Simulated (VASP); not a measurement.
CaCl2, 18 atoms in the cell. The typed cell holds 18 atoms: a = 7.676 Å, b = 7.676 Å, c = 10.011 Å, α = 72.06°, β = 72.06°, γ = 72.60°. The cell comes from a database or a generator and needn't be the stable form of this composition.

* Program: VASP 6.6.1
* Task: single point
* Functional: PBE
* Potentials or basis: VASP PAW PBE potentials, release 64 (Ca_sv, Cl)
* Cutoff: 520 eV
* k mesh: 2 × 2 × 1, shifted
* Occupations: fermi-dirac, width 0.0388 eV
* Spin: no spin polarisation
* Dipole correction: no
* Further INCAR settings: LREAL = Auto; ALGO = Fast; EDIFF = 1e-07; NBANDS = 87

Potentials or basis: VASP PAW PBE potentials, release 64 (Ca_sv, Cl).

Run with:

```bash
$ cat potpaw_PBE.64/Ca_sv/POTCAR potpaw_PBE.64/Cl/POTCAR > POTCAR
$ mpirun -np 1 vasp_std > vasp.out
```

Hardware: 1 thread of Intel(R) Xeon(R) Platinum 8488C (Sapphire Rapids) (shared host).

**Question.** How long does it take, and how much memory?

**Answer.** Run time: 5.3 min on 1 thread of Intel(R) Xeon(R) Platinum 8488C (Sapphire Rapids) (shared host), peak memory 0.6 GiB. Counts: scf iterations 29, k points 2.
